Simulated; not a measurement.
A first try at a single point of SiO₂, space group P4_12_12, using the Python package of the program (0.2.0).

Run as a notebook:

**Cell 1**
```python
from pathlib import Path

import dft as az
from ase.data import atomic_numbers
import numpy as np
import spglib
```

**Cell 2**
```python
KSPACING = 0.36
XC = "r2scan"
TOLERANCE = 1e-08
```

**Cell 3**
```python
structure = (
    az.Lattice.of((4.982, 0.0, 0.0), (0.0, 4.982, 0.0), (0.0, 0.0, 6.963))
    .atom("Si", (0.29897, 0.29897, 0.0))
    .atom("Si", (0.20103, 0.79897, 0.25))
    .atom("Si", (0.70103, 0.70103, 0.5))
    .atom("Si", (0.79897, 0.20103, 0.75))
    .atom("O", (0.23989, 0.10347, 0.17813))
    .atom("O", (0.39653, 0.73989, 0.42813))
    .atom("O", (0.76011, 0.89653, 0.67813))
    .atom("O", (0.60347, 0.26011, 0.92813))
    .atom("O", (0.73989, 0.39653, 0.57187))
    .atom("O", (0.89653, 0.76011, 0.32187))
    .atom("O", (0.26011, 0.60347, 0.07187))
    .atom("O", (0.10347, 0.23989, 0.82187))
)

[site.symbol for site in structure.resolved().sites]
```
Output:
```text
['Si', 'Si', 'Si', 'Si', 'O', 'O', 'O', 'O', 'O', 'O', 'O', 'O']
```

**Cell 4**
```python
# settings of the run
model = (
    structure
    .occupations(az.OccupationsMethod.FIXED)
    .basis(24 * az.Ha)
    .kpoints(spacing=KSPACING)
    .functional(XC)
    .scf(tolerance=TOLERANCE)
    .pseudopotentials("paw")
    .density()
    .potential()
    .electron_localization_function()
    .output_files(volumetric_format="npy")
    .band_table()
)
outcome = model.run(threads=1)
data = outcome.report

data["mixing_algorithm"], data["preconditioner"], data["eigensolver"]
```
Output:
```text
Traceback (most recent call last):
  File "<cell 4>", line 4, in <module>
    .occupations(az.OccupationsMethod.FIXED)
     ^^^^^^^^^^^
AttributeError: 'Crystal' object has no attribute 'occupations'
```

Why does it end like this?

The fault: settings are called on the crystal, without .calculation(). The correction:

```diff
--- before
+++ after
@@
 model = (
-    structure
+    structure.calculation()
     .occupations(az.OccupationsMethod.FIXED)
```

Notebook, run cell by cell (the value of a cell's last expression is shown):

(earlier cells as before)

**Cell 4**
```python
# settings of the run
model = (
    structure.calculation()
    .occupations(az.OccupationsMethod.FIXED)
    .basis(24 * az.Ha)
    .kpoints(spacing=KSPACING)
    .functional(XC)
    .scf(tolerance=TOLERANCE)
    .pseudopotentials("paw")
    .density()
    .potential()
    .electron_localization_function()
    .output_files(volumetric_format="npy")
    .band_table()
)
outcome = model.run(threads=1)
data = outcome.report

data["mixing_algorithm"], data["preconditioner"], data["eigensolver"]
```
Output:
```text
('MSR1', 'Resta', 'band_cg')
```

**Cell 5**
```python
for key in ("converged", "n_iterations", "n_electrons", "n_kpoints", "n_pw", "n_symmetry_ops", "free_energy_ev", "fermi_energy_ev"):
    print(f"{key:18s} {data[key]}")
```
Output:
```text
converged          True
n_iterations       8
n_electrons        64.0
n_kpoints          12
n_pw               6577
n_symmetry_ops     8
free_energy_ev     -7120.328642397326
fermi_energy_ev    0.8912895161438212
```

**Cell 6**
```python
folder = Path(outcome.write_results("fields"))
print("densities in e/A^3, potentials in eV, ELF without unit")
for name in sorted(p.name for p in folder.glob("*.npy")):
    field = np.load(folder / name)
    print(f"{name:16s} {str(field.shape):16s} min {field.min():10.4f}  mean {field.mean():10.4f}  max {field.max():10.4f}")
```
Output:
```text
densities in e/A^3, potentials in eV, ELF without unit
elf.npy          (45, 45, 60)     min     0.0008  mean     0.2729  max     0.8614
rho.npy          (45, 45, 60)     min     0.0026  mean     0.3703  max     7.6436
v_es.npy         (45, 45, 60)     min   -68.1244  mean     1.6213  max     9.2626
v_tot.npy        (45, 45, 60)     min   -92.5538  mean    -7.1141  max     7.4619
```

**Cell 7**
```python
edges = data.get("band_edges_ev")
if edges:
    print(f"band edges on the mesh: {edges[0]:.3f} and {edges[1]:.3f} eV, gap {edges[1] - edges[0]:.3f} eV")
else:
    print("no band edges reported (a metal, or a gap too narrow for this smearing); Fermi level", round(data["fermi_energy_ev"], 3), "eV")
```
Output:
```text
band edges on the mesh: 0.891 and 7.263 eV, gap 6.371 eV
```

**Cell 8**
```python
rho = outcome.density()
total = sum(ch.density_e_per_ang3 for ch in rho.channels[:2]) if len(rho.channels) < 3 else rho.channels[0].density_e_per_ang3
print("grid", rho.dims, "electrons", round(float(total.mean() * rho.cell_volume_ang3), 4))
profile = total.mean(axis=(0, 1))
print("planar average along grid axis 2 (e/A^3):")
print(np.array2string(profile[:: max(len(profile) // 16, 1)], precision=4))
```
Output:
```text
grid (45, 45, 60) electrons 64.0
planar average along grid axis 2 (e/A^3):
[0.287  0.3711 0.411  0.411  0.3711 0.287  0.3711 0.411  0.411  0.3711
 0.287  0.3711 0.411  0.411  0.3711 0.287  0.3711 0.411  0.411  0.3711]
```

**Cell 9**
```python
spg_cell = (outcome.lattice.cell_ang, [s.position_frac for s in outcome.lattice.sites], [atomic_numbers[s.symbol] for s in outcome.lattice.sites])
# space group as spglib finds it
for tolerance in (1e-5, 1e-3, 1e-1):
    print(f"symprec {tolerance:g} A: {spglib.get_spacegroup(spg_cell, symprec=tolerance)}")
print("operations used by the run:", data["n_symmetry_ops"])
```
Output:
```text
symprec 1e-05 A: P4_12_12 (92)
symprec 0.001 A: P4_12_12 (92)
symprec 0.1 A: P4_12_12 (92)
operations used by the run: 8
```

Reading the output:
- Absolute energies stand on the zero of these potentials, so only differences at equal settings mean something. A total without «per atom» is that of the cell as typed.
- Along an axis with an odd division the mesh misses the point at one half; a gap read on a finite mesh is an upper bound on this functional's gap.
- Semilocal gaps usually lie well under measured ones.
- Under fixed occupations the level called the Fermi level is the highest filled one on the SCF mesh; off the mesh a filled band can lie a little above it.
- Only differences from the Fermi energy are physical; the zero of the scale is a convention.
- Densities and potentials on the grid are those of the valence electrons, and inside the cores they hang on the potentials used.
- The structure is a deposited one; some such entries were measured under pressure or heat, so a shift against it needn't be the functional's error alone.
- Gaps and levels are Kohn-Sham values on a finite set of k-points.
- Timing: 19 s on 1 thread of Intel(R) Xeon(R) Platinum 8375C CPU @ 2.90GHz (Ice Lake) (shared host), peak memory 0.88 GiB.
